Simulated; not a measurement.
# AlAs (F-43m): notebook

The runs below take AlAs through relaxation of cell and atoms, single point, with PBEsol+D4, SVWN5, PBE.

Everything below comes from runs of the program. Logs are shortened: lines on timing, memory, paths and dates and some standing lists are left out, and cuts for length are marked.

**1. The crystal as given**

Symmetry: F-43m, No. 216, cubic system. Conventional cell: a = 5.661 Å, b = 5.661 Å, c = 5.661 Å, α = 90.00°, β = 90.00°, γ = 90.00°. As (site symmetry -43m) is surrounded by 4 Al at 2.45 Å. Around Al (site symmetry -43m) lie 4 As at 2.45 Å.

**2. Relaxation of cell and atoms, PBEsol+D4**

Contents of input.yaml:

```yaml
crystal:
  lattice:
    - [0.0, 2.8304, 2.8304]
    - [2.8304, 0.0, 2.8304]
    - [2.8304, 2.8304, 0.0]
  atoms:
    - { symbol: As, position: [0.75, 0.75, 0.75] }
    - { symbol: Al, position: [0.0, 0.0, 0.0] }
hamiltonian:
  xc: pbesol
  pseudopotentials: { kind: paw }
  dispersion: d4
kpoints:
  mp_grid: { grid: [8, 8, 8] }
scf:
  occupations: { method: fermi_dirac, width: 0.05 }
output:
  forces: true
  stress: true
  write_density: true
  write_potential: true
  elf: true
  volumetric_format: npy
relax:
  f_tol: 0.01
  max_steps: 40
  cell: { stress_tol: 0.05 }
```

Potentials or basis: built-in PAW.

Command:

```sh
> dft run input.yaml --threads 2 --pin off --max-ram 5120MiB --backend cpu --events-out ev --progress --plain --runs-dir out
```

Log:

```text
Warning: RAYON_NUM_THREADS=2 ignored (pool sized by the plan → 2); use --threads N
Engine: dft, x86_64-unknown-linux-gnu
Pseudopotentials: kind: paw
Pseudopotential: As, paw, valence charge 15, recommended cutoff 420 eV (normal), As.paw
Pseudopotential: Al, paw, valence charge 3, recommended cutoff 420 eV (normal), Al.paw
Functional definition: PBEsol
  exchange = pbesol_x
  correlation = pbesol_c
Crystal: 2 atoms, lattice volume = 45.350 Å³
Basis set: ecut = 420 eV, 893 PW (Γ), exchange–correlation on 54×54×54 points (8 copies of the dense FFT grid, shifted against one another)
Bands: 13, of which v1, the nominal top of the filled ones, is band 9 counted from 1 (8 counted from 0)
Symmetry: 24 space group operations
Space group: F-43m (ITA 216), of the structure as read, at distance tolerance 3.6e-5 Å
k-points: 29 of 512 (time reversal used)
Non-local potential: As, projectors of the file, l = 0: 2, l = 1: 2, l = 2: 3, l = 3: 1
Non-local potential: Al, projectors of the file, l = 0: 2, l = 1: 2, l = 2: 1
PAW form: soft (Blöchl's): semilocal exchange-correlation on the pseudo side does not see the compensation charge
PAW frozen core: As, regenerated for the run's functional, and the local potential with it (the file was generated under x = pbe(κ = 0.804, μ = 0.2195149727645171), c = pbe(β = 0.06672455060314922))
PAW frozen core: Al, regenerated for the run's functional, and the local potential with it (the file was generated under x = pbe(κ = 0.804, μ = 0.2195149727645171), c = pbe(β = 0.06672455060314922))
PAW one-centre angular grid: As, 590 points (default); XC on 64 Gauss nodes
PAW one-centre angular grid: Al, 110 points (default); XC on 64 Gauss nodes
Initial density: superposition of atomic densities (neutral atoms: chi_scale 0, normalization atom), corrected by the library's trained network
Initial wavefunctions: pseudopotential atomic-orbital guess
Functional: x = pbesol(κ = 0.804, μ = 0.12345679012345678), c = pbesol(β = 0.046)
SCF iter   1: F=—  HF=-5338.829988 eV  |F-HF|=—  |Δ(HF+E_count)|=         —  Δρ=2.71e-3  dr2=5.87e-3  ethr=1.77e-3  ⟨swp⟩=5.4  Hψ=2262  notcnv=0
preconditioner: auto → none  [insulator: Δε(μ)=1.292 eV  Ē_g=9.858 eV  σ=0.050 eV  W_gap=1.00  n_scr=14 (ndim 8)  ℏωp=15.6 eV  f_vac=0.006  D(μ)=0.00/eV (n_scr^D=0)  ε∞_Penn≈3.5]
SCF iter   2: F=—  HF=-5338.828219 eV  |F-HF|=—  |Δ(HF+E_count)|=   1.77e-3  Δρ=1.10e-3  dr2=5.52e-4  ethr=3.26e-5  ⟨swp⟩=2.6  Hψ=840  notcnv=0
SCF iter   3: F=—  HF=-5338.828217 eV  |F-HF|=—  |Δ(HF+E_count)|=   1.40e-6  Δρ=3.51e-4  dr2=5.30e-5  ethr=3.07e-6  ⟨swp⟩=2.0  Hψ=493  notcnv=0
SCF iter   4: F=—  HF=-5338.828197 eV  |F-HF|=—  |Δ(HF+E_count)|=   2.03e-5  Δρ=8.08e-5  dr2=1.63e-6  ethr=2.95e-7  ⟨swp⟩=2.6  Hψ=582  notcnv=0
SCF iter   5: F=—  HF=-5338.828198 eV  |F-HF|=—  |Δ(HF+E_count)|=   7.85e-7  Δρ=1.00e-5  dr2=2.51e-8  ethr=9.05e-9  ⟨swp⟩=2.0  Hψ=619  notcnv=0
SCF iter   6: F=-5338.828198 eV  HF=-5338.828198 eV  |F-HF|=5.16e-9  |Δ(HF+E_count)|=   8.25e-8  Δρ=3.12e-6  dr2=2.82e-9  ethr=1.39e-10  ⟨swp⟩=7.0  Hψ=2039  notcnv=0
SCF 1 converged in 6 iterations: F = -5338.828198 eV  dr2 = 2.82e-9
relax step   1: F+E_penalty+E_count = -5338.82819764 eV  Δ(F+E_penalty+E_count) = +0.000e0 eV  max|allowed force component| = 8.847e-17 eV/Å  Δτ_max = 0.0000 Å  P = -0.732 GPa  Ω = 45.350 Å³  (6 SCF iters, dr2 threshold 1.00e-7 eV, accepted)
Crystal: 2 atoms, lattice volume = 44.957 Å³
Initial density: handed on by an earlier stage of this run
Initial wavefunctions: those handed on with the density
iter 1 solved again at ethr=6.04e-7 eV; its pass at ethr=3.10e-3 eV (dr2=1.09e-4 eV) is discarded
SCF iter   1: F=—  HF=-5338.829338 eV  |F-HF|=—  |Δ(HF+E_count)|=         —  Δρ=3.87e-4  dr2=1.03e-4  ethr=6.04e-7  ⟨swp⟩=2.3  Hψ=2456  notcnv=0
preconditioner: auto → none  [insulator: Δε(μ)=1.320 eV  Ē_g=9.923 eV  σ=0.050 eV  W_gap=1.00  n_scr=14 (ndim 8)  ℏωp=15.7 eV  f_vac=0.001  D(μ)=0.00/eV (n_scr^D=0)  ε∞_Penn≈3.5]
SCF iter   2: F=—  HF=-5338.829282 eV  |F-HF|=—  |Δ(HF+E_count)|=   5.66e-5  Δρ=1.59e-4  dr2=1.22e-5  ethr=5.72e-7  ⟨swp⟩=2.4  Hψ=468  notcnv=0
SCF iter   3: F=—  HF=-5338.829279 eV  |F-HF|=—  |Δ(HF+E_count)|=   2.58e-6  Δρ=3.82e-5  dr2=1.11e-6  ethr=6.76e-8  ⟨swp⟩=2.2  Hψ=628  notcnv=0
SCF iter   4: F=-5338.829278 eV  HF=-5338.829278 eV  |F-HF|=8.64e-9  |Δ(HF+E_count)|=   4.83e-7  Δρ=1.20e-5  dr2=3.92e-8  ethr=1.11e-9  ⟨swp⟩=8.0  Hψ=2395  notcnv=0
SCF 2 converged in 4 iterations: F = -5338.829278 eV  dr2 = 3.92e-8
  Residual-converged pass: ⟨swp⟩=1.0  Hψ=493  notcnv=0  max |occ|·‖R‖ = 7.0e-9 eV (tolerance 1.0e-8 eV)  dr2=3.92e-8  dr2_onsite=6.72e-9  max |Δocc| = 8.9e-16
relax step   2: F+E_penalty+E_count = -5338.82927846 eV  Δ(F+E_penalty+E_count) = -1.081e-3 eV  max|allowed force component| = 3.932e-17 eV/Å  Δτ_max = 0.0000 Å  P = -0.090 GPa  Ω = 44.957 Å³  energy of the carried Pulay correction = +6.735e-5 eV  (4 SCF iters, dr2 threshold 2.00e-7 eV, accepted)
Crystal: 2 atoms, lattice volume = 44.902 Å³
iter 1 solved again at ethr=1.23e-8 eV; its pass at ethr=3.10e-3 eV (dr2=2.21e-6 eV) is discarded
SCF iter   1: F=—  HF=-5338.829332 eV  |F-HF|=—  |Δ(HF+E_count)|=         —  Δρ=5.73e-5  dr2=2.13e-6  ethr=1.23e-8  ⟨swp⟩=2.4  Hψ=2447  notcnv=0
preconditioner: auto → none  [insulator: Δε(μ)=1.314 eV  Ē_g=9.928 eV  σ=0.050 eV  W_gap=1.00  n_scr=14 (ndim 8)  ℏωp=15.7 eV  f_vac=0.001  D(μ)=0.00/eV (n_scr^D=0)  ε∞_Penn≈3.5]
SCF iter   2: F=—  HF=-5338.829303 eV  |F-HF|=—  |Δ(HF+E_count)|=   2.86e-5  Δρ=2.57e-5  dr2=2.95e-7  ethr=1.18e-8  ⟨swp⟩=2.7  Hψ=486  notcnv=0
SCF iter   3: F=—  HF=-5338.829303 eV  |F-HF|=—  |Δ(HF+E_count)|=   1.86e-8  Δρ=6.23e-6  dr2=2.97e-8  ethr=1.64e-9  ⟨swp⟩=2.3  Hψ=622  notcnv=0
SCF iter   4: F=-5338.829303 eV  HF=-5338.829303 eV  |F-HF|=3.99e-10  |Δ(HF+E_count)|=   1.14e-8  Δρ=1.81e-6  dr2=8.80e-10  ethr=1.12e-10  ⟨swp⟩=7.0  Hψ=1756  notcnv=0
SCF 3 converged in 4 iterations: F = -5338.829303 eV  dr2 = 8.80e-10
relax step   3: F+E_penalty+E_count = -5338.82930296 eV  Δ(F+E_penalty+E_count) = -2.450e-5 eV  max|allowed force component| = 2.743e-17 eV/Å  Δτ_max = 0.0000 Å  P = +0.001 GPa  Ω = 44.902 Å³  energy of the carried Pulay correction = +7.673e-5 eV  (4 SCF iters, dr2 threshold 2.02e-8 eV, accepted)
Initial wavefunctions: pseudopotential atomic-orbital guess (no wavefunctions were taken with the density)
iter 1 solved again at ethr=1.18e-7 eV; its pass at ethr=3.10e-3 eV (dr2=2.13e-5 eV) is discarded
SCF iter   1: F=—  HF=-5338.829258 eV  |F-HF|=—  |Δ(HF+E_count)|=         —  Δρ=5.76e-6  dr2=3.89e-9  ethr=1.18e-7  ⟨swp⟩=2.8  Hψ=3150  notcnv=0
eigensolver tolerance schedule: the retry pair's looser diagonalisation over-reported the residual by 5475.98 of it (diagonalisation noise at 0.26 of the residual, at the tolerance the schedule requests for it); recorded, not acted on — ethr = c·dr2/N_el stays at c = 1.0e-1
preconditioner: auto → none  [insulator: Δε(μ)=1.314 eV  Ē_g=9.927 eV  σ=0.050 eV  W_gap=1.00  n_scr=14 (ndim 8)  ℏωp=15.7 eV  f_vac=0.001  D(μ)=0.00/eV (n_scr^D=0)  ε∞_Penn≈3.5]
SCF iter   2: F=—  HF=-5338.829231 eV  |F-HF|=—  |Δ(HF+E_count)|=   2.75e-5  Δρ=3.28e-6  dr2=1.99e-9  ethr=2.16e-11  ⟨swp⟩=2.5  Hψ=667  notcnv=0
SCF iter   3: F=—  HF=-5338.829231 eV  |F-HF|=—  |Δ(HF+E_count)|=   2.20e-9  Δρ=1.15e-6  dr2=2.45e-10  ethr=1.11e-11  ⟨swp⟩=2.0  Hψ=488  notcnv=0
SCF iter   4: F=-5338.829231 eV  HF=-5338.829231 eV  |F-HF|=2.64e-11  |Δ(HF+E_count)|=  2.85e-10  Δρ=2.85e-7  dr2=1.27e-11  ethr=1.00e-12  ⟨swp⟩=3.9  Hψ=1631  notcnv=0
SCF 4 converged in 4 iterations: F = -5338.829231 eV  dr2 = 1.27e-11
relax step   4: F+E_penalty+E_count = -5338.82923087 eV  Δ(F+E_penalty+E_count) = +7.209e-5 eV  max|allowed force component| = 2.880e-17 eV/Å  Δτ_max = 0.0000 Å  P = -0.001 GPa  Ω = 44.902 Å³  stress off target by 1.30e-3 GPa  SCF on the basis re-selected at this cell (its energy is not comparable with the rows above)  (4 SCF iters)
basis re-selected at this cell: Δ(F+E_penalty+E_count) = +7.209e-5 eV, ΔP = -0.003 GPa vs the last step (what re-selecting the basis moved, of the pressure what is left beyond the Pulay correction that the steps carried, after the strain that the cell walked since its last selection, with what the two solves' SCF thresholds leave and, on support functions, any second-order correction that the steps lacked; it is no measure of the basis error at this ecutwfc). This SCF's stress stands 1.30e-3 GPa from its target on what of the cell is left free (relax.cell.stress_tol is 5.00e-2 GPa) and its largest allowed force component is 2.88e-17 eV/Å (relax.f_tol is 1.00e-2 eV/Å): within both
SCF converged after 4 iterations
Free energy (F): -5338.829231 eV
Harris-Foulkes:  -5338.829231 eV  (|F-HF|=2.64e-11)
Internal energy: -5338.829231 eV  (E = F + TS)
E sigma→0 (E₀):  -5338.829231 eV
Entropy (-TS):   -0.000000 eV (-0.000 meV/atom)
Fermi energy:    7.046317 eV
--- Per-component energies (eV) ---
  E_band       = -266.744385
  E_kinetic    = 127.043688
  E_local      = -2108.315738  (includes V_loc(G=0)·N_el)
  E_nonlocal   = -657.592964
  E_hartree    = 1127.034159
  E_xc         = -118.171724
  E_vxc        = -108.579365  (∫ρ·V_xc dr)
  E_paw        = -2248.264876  (= ΣΔE_a)
  E_vpaw       = 226.631672  (= ΣTr[D̂ρ^β])
  E_aug_tail   = 0.000004  (compensation charges beyond the density's cutoff)
  E_ewald      = -1461.157119
  E_disp       = -0.390228  (pairwise vdW)
  E_core_change = 0.985568  (= ΣΔE_core)
  E_smearing   = -0.000000  (= −TS)
  E_closure    = -0.000000  (closes the sum)
  Σ components = -5338.829231   (vs F -5338.829231, Δ=0.00e0)
--- Forces (eV/Å), atoms counted from 1 ---
  atom   1  As     0.00000000    -0.00000000    -0.00000000
  atom   2  Al    -0.00000000     0.00000000     0.00000000
  max |Σ_I F_I| component: 5.34e-17 eV/Å
--- Stress (GPa, compression-positive) ---
       -0.001305       0.000000       0.000000
        0.000000      -0.001305       0.000000
        0.000000       0.000000      -0.001305
  P = ⅓ Tr σ = -0.0013 GPa (-0.013 kbar)
--- Band table (eV; the first three rows and the last of 29) ---
  k-point 0: bands = ["-28.0222", "-28.0222", "-28.0222", "-28.0109", "-28.0109", "-5.5618", "6.3818", "6.3818", "6.3818", "8.4214", "10.6731", "10.6731", "10.6731"]
  k-point 1: bands = ["-28.0222", "-28.0221", "-28.0221", "-28.0109", "-28.0109", "-5.4068", "4.9378", "6.2194", "6.2194", "9.1721", "10.9575", "10.9575", "11.0719"]
  k-point 2: bands = ["-28.0221", "-28.0217", "-28.0217", "-28.0108", "-28.0108", "-4.9761", "2.9594", "5.8996", "5.8996", "8.9810", "11.2903", "11.2903", "12.8166"]
  k-point 28: bands = ["-28.0219", "-28.0214", "-28.0202", "-28.0111", "-28.0104", "-3.5274", "1.2763", "3.1376", "3.5000", "10.6217", "12.0568", "12.0698", "12.3778"]
--- Relaxed structure (3 steps of the walk, 3 accepted, 1 SCFs on fresh bases) ---
  F+E_penalty+E_count = -5338.82923087 eV   max|allowed force component| = 2.880e-17 eV/Å   (the final SCF, on the basis selected at the relaxed cell)
  cell:  # Å, volume = 44.9022 Å³
    - [1.044551266743596e-33, 2.821061148310562, 2.821061148310562]
    - [2.821061148310562, 8.91690105756728e-34, 2.821061148310562]
    - [2.821061148310562, 2.821061148310562, 3.617714143355869e-33]
  atoms:
    - { symbol: As, position: [0.7499999999999999, 0.7499999999999999, 0.7499999999999999] }
    - { symbol: Al, position: [4.912844300214497e-34, -5.1095352712961235e-34, -5.0971313361828675e-34] }
```

Run time: 18 s. Hardware: 2 threads of Intel Xeon at 2.50GHz (Skylake/Cascade Lake), shared host; peak memory 0.36 GiB.

Results:

```yaml
Free_energy: -5338.8292 eV
Relaxed_volume: 22.45 Å³/atom
Relaxed_cell: a = 3.990 Å, b = 3.990 Å, c = 3.990 Å, α = 60.00°, β = 60.00°, γ = 60.00°
Space_group_after_relaxing_to_0.05_Å: F-43m (No. 216)
Energy_gained_by_relaxing: 0.5 meV/atom
Ionic_steps: 4
Pressure_after_relaxing: 0.0 GPa
Band_gap_on_the_k_mesh: 1.31 eV, indirect (least direct gap 2.04 eV)
```

Step by step:
```csv
step,energy change (eV),largest force (eV/Å),volume (Å³)
1,0.0000,0.0000,45.35
2,-0.0011,0.0000,44.96
3,-0.0011,0.0000,44.90
4,-0.0010,0.0000,44.90
```

Final structure:
```
As Al
1.0
     0.00000    2.82106    2.82106
     2.82106    0.00000    2.82106
     2.82106    2.82106    0.00000
As Al
1 1
Direct
  0.75000 0.75000 0.75000
  0.00000 0.00000 0.00000
```

Caveat: the plane-wave basis is chosen anew once the cell has moved, so the energies of steps on either side of that aren't comparable; the PAW data sets come from PBE, with cores solved anew for the run's functional, which leaves a small shift of forces and pressure. A hybrid or GW would open this gap; PBEsol tends to underestimate it.

**3. Relaxation of cell and atoms, SVWN5**

input.yaml: that of step 2 with these lines changed.

```diff
@@ -9,5 +9,4 @@
 hamiltonian:
-  xc: pbesol
+  xc: { exchange: slater, correlation: vwn5 }
   pseudopotentials: { kind: paw }
-  dispersion: d4
 kpoints:
@@ -19,6 +18,2 @@
   stress: true
-  write_density: true
-  write_potential: true
-  elf: true
-  volumetric_format: npy
 relax:
```

Potentials or basis: built-in PAW.

Command:

```sh
> dft run input.yaml --threads 2 --pin off --max-ram 5120MiB --backend cpu --events-out ev --progress --plain --runs-dir out
```

Log:

```text
Warning: RAYON_NUM_THREADS=2 ignored (pool sized by the plan → 2); use --threads N
Engine: dft, x86_64-unknown-linux-gnu
Pseudopotentials: kind: paw
Pseudopotential: As, paw, valence charge 15, recommended cutoff 420 eV (normal), As.paw
Pseudopotential: Al, paw, valence charge 3, recommended cutoff 420 eV (normal), Al.paw
Functional definition: unnamed
  exchange = slater_x
  correlation = vwn5_c
Crystal: 2 atoms, lattice volume = 45.350 Å³
Basis set: ecut = 420 eV, 893 PW (Γ)
Bands: 13, of which v1, the nominal top of the filled ones, is band 9 counted from 1 (8 counted from 0)
Symmetry: 24 space group operations
Space group: F-43m (ITA 216), of the structure as read, at distance tolerance 3.6e-5 Å
k-points: 29 of 512 (time reversal used)
Non-local potential: As, projectors of the file, l = 0: 2, l = 1: 2, l = 2: 3, l = 3: 1
Non-local potential: Al, projectors of the file, l = 0: 2, l = 1: 2, l = 2: 1
PAW form: soft (Blöchl's): semilocal exchange-correlation on the pseudo side does not see the compensation charge
PAW frozen core: As, regenerated for the run's functional, and the local potential with it (the file was generated under x = pbe(κ = 0.804, μ = 0.2195149727645171), c = pbe(β = 0.06672455060314922))
PAW frozen core: Al, regenerated for the run's functional, and the local potential with it (the file was generated under x = pbe(κ = 0.804, μ = 0.2195149727645171), c = pbe(β = 0.06672455060314922))
PAW one-centre angular grid: As, 590 points (default); XC on 64 Gauss nodes
PAW one-centre angular grid: Al, 110 points (default); XC on 64 Gauss nodes
Initial density: superposition of atomic densities (neutral atoms: chi_scale 0, normalization atom), corrected by the library's trained network
Initial wavefunctions: pseudopotential atomic-orbital guess
Functional: x = slater, c = vwn5
SCF iter   1: F=—  HF=-5287.980264 eV  |F-HF|=—  |Δ(HF+E_count)|=         —  Δρ=4.01e-3  dr2=3.94e-3  ethr=1.77e-3  ⟨swp⟩=5.4  Hψ=2260  notcnv=0
preconditioner: auto → none  [insulator: Δε(μ)=1.345 eV  Ē_g=9.859 eV  σ=0.050 eV  W_gap=1.00  n_scr=14 (ndim 8)  ℏωp=15.6 eV  f_vac=0.006  D(μ)=0.00/eV (n_scr^D=0)  ε∞_Penn≈3.5]
SCF iter   2: F=—  HF=-5287.979229 eV  |F-HF|=—  |Δ(HF+E_count)|=   1.03e-3  Δρ=2.01e-3  dr2=8.69e-4  ethr=2.19e-5  ⟨swp⟩=1.2  Hψ=623  notcnv=0
SCF iter   3: F=—  HF=-5287.979120 eV  |F-HF|=—  |Δ(HF+E_count)|=   1.09e-4  Δρ=1.86e-4  dr2=2.36e-5  ethr=4.83e-6  ⟨swp⟩=1.0  Hψ=377  notcnv=0
SCF iter   4: F=—  HF=-5287.979114 eV  |F-HF|=—  |Δ(HF+E_count)|=   6.21e-6  Δρ=2.70e-5  dr2=2.58e-7  ethr=1.31e-7  ⟨swp⟩=2.0  Hψ=464  notcnv=0
SCF iter   5: F=—  HF=-5287.979114 eV  |F-HF|=—  |Δ(HF+E_count)|=   5.25e-8  Δρ=7.62e-6  dr2=3.21e-8  ethr=1.43e-9  ⟨swp⟩=2.0  Hψ=638  notcnv=0
SCF iter   6: F=-5287.979113 eV  HF=-5287.979113 eV  |F-HF|=5.94e-10  |Δ(HF+E_count)|=   4.69e-8  Δρ=2.84e-6  dr2=2.08e-9  ethr=1.79e-10  ⟨swp⟩=4.0  Hψ=1134  notcnv=0
[... 28 lines left out ...]
SCF iter   3: F=—  HF=-5287.982312 eV  |F-HF|=—  |Δ(HF+E_count)|=   1.75e-9  Δρ=2.20e-6  dr2=8.84e-10  ethr=4.44e-11  ⟨swp⟩=2.0  Hψ=486  notcnv=0
SCF iter   4: F=—  HF=-5287.982312 eV  |F-HF|=—  |Δ(HF+E_count)|=  1.02e-10  Δρ=4.91e-7  dr2=2.95e-11  ethr=4.91e-12  ⟨swp⟩=2.0  Hψ=634  notcnv=0
SCF iter   5: F=-5287.982312 eV  HF=-5287.982312 eV  |F-HF|=9.09e-13  |Δ(HF+E_count)|=  2.64e-11  Δρ=5.05e-8  dr2=3.64e-13  ethr=1.00e-12  ⟨swp⟩=5.0  Hψ=1386  notcnv=0
SCF 4 converged in 5 iterations: F = -5287.982312 eV  dr2 = 3.64e-13
relax step   4: F+E_penalty+E_count = -5287.98231229 eV  Δ(F+E_penalty+E_count) = +1.514e-4 eV  max|allowed force component| = 2.367e-17 eV/Å  Δτ_max = 0.0000 Å  P = +0.000 GPa  Ω = 44.561 Å³  stress off target by 7.05e-5 GPa  SCF on the basis re-selected at this cell (its energy is not comparable with the rows above)  (5 SCF iters)
basis re-selected at this cell: Δ(F+E_penalty+E_count) = +1.514e-4 eV, ΔP = -0.005 GPa vs the last step (what re-selecting the basis moved, of the pressure what is left beyond the Pulay correction that the steps carried, after the strain that the cell walked since its last selection, with what the two solves' SCF thresholds leave and, on support functions, any second-order correction that the steps lacked; it is no measure of the basis error at this ecutwfc). This SCF's stress stands 7.05e-5 GPa from its target on what of the cell is left free (relax.cell.stress_tol is 5.00e-2 GPa) and its largest allowed force component is 2.37e-17 eV/Å (relax.f_tol is 1.00e-2 eV/Å): within both
SCF converged after 5 iterations
Free energy (F): -5287.982312 eV
Harris-Foulkes:  -5287.982312 eV  (|F-HF|=9.09e-13)
Internal energy: -5287.982312 eV  (E = F + TS)
E sigma→0 (E₀):  -5287.982312 eV
Entropy (-TS):   -0.000000 eV (-0.000 meV/atom)
Fermi energy:    6.979835 eV
--- Per-component energies (eV) ---
  E_band       = -269.447027
  E_kinetic    = 127.843227
  E_local      = -2108.980597  (includes V_loc(G=0)·N_el)
  E_nonlocal   = -654.055316
  E_hartree    = 1126.559142
  E_xc         = -118.682729
  E_vxc        = -109.414834  (∫ρ·V_xc dr)
  E_paw        = -2197.919535  (= ΣΔE_a)
  E_vpaw       = 222.042209  (= ΣTr[D̂ρ^β])
  E_aug_tail   = 0.000004  (compensation charges beyond the density's cutoff)
  E_ewald      = -1464.877934
  E_core_change = 2.131425  (= ΣΔE_core)
  E_smearing   = -0.000000  (= −TS)
  E_closure    = 0.000000  (closes the sum)
  Σ components = -5287.982312   (vs F -5287.982312, Δ=0.00e0)
--- Forces (eV/Å), atoms counted from 1 ---
  atom   1  As     0.00000000     0.00000000    -0.00000000
  atom   2  Al    -0.00000000    -0.00000000     0.00000000
  max |Σ_I F_I| component: 4.52e-17 eV/Å
--- Stress (GPa, compression-positive) ---
        0.000070       0.000000      -0.000000
       -0.000000       0.000070       0.000000
       -0.000000       0.000000       0.000070
  P = ⅓ Tr σ = 0.0001 GPa (0.001 kbar)
--- Relaxed structure (3 steps of the walk, 3 accepted, 1 SCFs on fresh bases) ---
  F+E_penalty+E_count = -5287.98231229 eV   max|allowed force component| = 2.367e-17 eV/Å   (the final SCF, on the basis selected at the relaxed cell)
  cell:  # Å, volume = 44.5609 Å³
    - [-1.0190744065791177e-34, 2.813895605486526, 2.813895605486526]
    - [2.813895605486526, 1.1209818472370299e-33, 2.813895605486526]
    - [2.813895605486526, 2.813895605486526, 1.2228892878949417e-33]
  atoms:
    - { symbol: As, position: [0.75, 0.75, 0.75] }
    - { symbol: Al, position: [6.451818249623438e-34, -6.533329823224833e-34, -6.168299732749021e-34] }
```

Wall time 12 s (2 threads of Intel Xeon at 2.50GHz (Skylake/Cascade Lake), shared host); peak memory 0.34 GiB.

What came out:

```yaml
Free_energy: -5287.9823 eV
Relaxed_volume: 22.28 Å³/atom
Relaxed_cell: a = 3.979 Å, b = 3.979 Å, c = 3.979 Å, α = 60.00°, β = 60.00°, γ = 60.00°
Space_group_after_relaxing_to_0.05_Å: F-43m (No. 216)
Energy_gained_by_relaxing: 1.6 meV/atom
Ionic_steps: 4
Pressure_after_relaxing: 0.0 GPa
Band_gap_on_the_k_mesh: 1.32 eV
```

The path:
| step | energy change (eV) | largest force (eV/Å) | volume (Å³) |
| --- | --- | --- | --- |
| 1 | 0.0000 | 0.0000 | 45.35 |
| 2 | -0.0033 | 0.0000 | 44.66 |
| 3 | -0.0034 | 0.0000 | 44.56 |
| 4 | -0.0032 | 0.0000 | 44.56 |

Final structure:
```
CELL_PARAMETERS angstrom
0.00000 2.81390 2.81390
2.81390 0.00000 2.81390
2.81390 2.81390 0.00000
ATOMIC_POSITIONS crystal
As 0.75000 0.75000 0.75000
Al 0.00000 0.00000 0.00000
```

Caveat: the plane-wave basis is chosen anew once the cell has moved, so the energies of steps on either side of that aren't comparable; the PAW data sets come from PBE, with cores solved anew for the run's functional, which leaves a small shift of forces and pressure.

(Continued in part 2 of 2.)
